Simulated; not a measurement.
Runs of the program on YCrO4. The structure is tetragonal, space group I4_1/amd (No. 141). Conventional cell: a = 7.112 Å, b = 7.112 Å, c = 6.251 Å, α = 90.00°, β = 90.00°, γ = 90.00°. Y (site symmetry -4m2) has 8 O at 2.32 to 2.45 Å as nearest neighbours. Around Cr (site symmetry -4m2) lie 4 O at 1.67 Å. O (site symmetry m) is surrounded by 1 Cr at 1.67 Å.

| spin | fixed moment (μB) | pressure (GPa) | moment (μB) | largest force (eV/Å) |
| --- | --- | --- | --- | --- |
| collinear, ferromagnetic start | 3.0 | 9.0 | 3.00 | (c) |
| collinear, ferromagnetic start | 1.5 | (a) | 1.50 | 1.49 |
| collinear, ferromagnetic start | 7.5 | 22.5 | 7.50 | 4.97 |
| collinear, ferromagnetic start | 9.0 | 27.7 | 9.00 | 5.97 |
| collinear, ferromagnetic start | 6.0 | 17.4 | 6.00 | 3.95 |
| collinear, program default start | 0.0 | 5.8 | 0.00 | 1.42 |
| collinear, ferromagnetic start | 4.5 | 13.0 | 4.50 | (b) |
| collinear, ferromagnetic start | 12.0 | 37.8 | 12.00 | 7.86 |

Alike in all rows: task single point; level PBE; potentials or basis built-in PAW; cell as given; k mesh 5 × 5 × 5; cutoff (eV) 420; smearing fermi-dirac 0.05 eV.

Task: Estimate the missing entries.

Result: (a) 6.2; (b) 3.01; (c) 2.11.

Caveats: the total moment is fixed, so each spin has its own Fermi level; forces of over 1 eV/Å show positions far from the minimum, so gaps and moduli don't describe the material at rest; the thresholds are loose for stress; the pressure on the cell as given is tens of GPa (some runs).

Timing: 8 timed runs behind this (PBE single point; inputs of 12 atoms) took 4.2 to 10 s of wall time each (median 8.6 s), on 4 threads of Arm Neoverse V2. Launch command: `dft run input.yaml --threads 4 --pin off --max-ram 11264MiB --backend cpu --events-out ev --progress --plain --runs-dir out`. The hosts were shared with other jobs. The program was a development build.
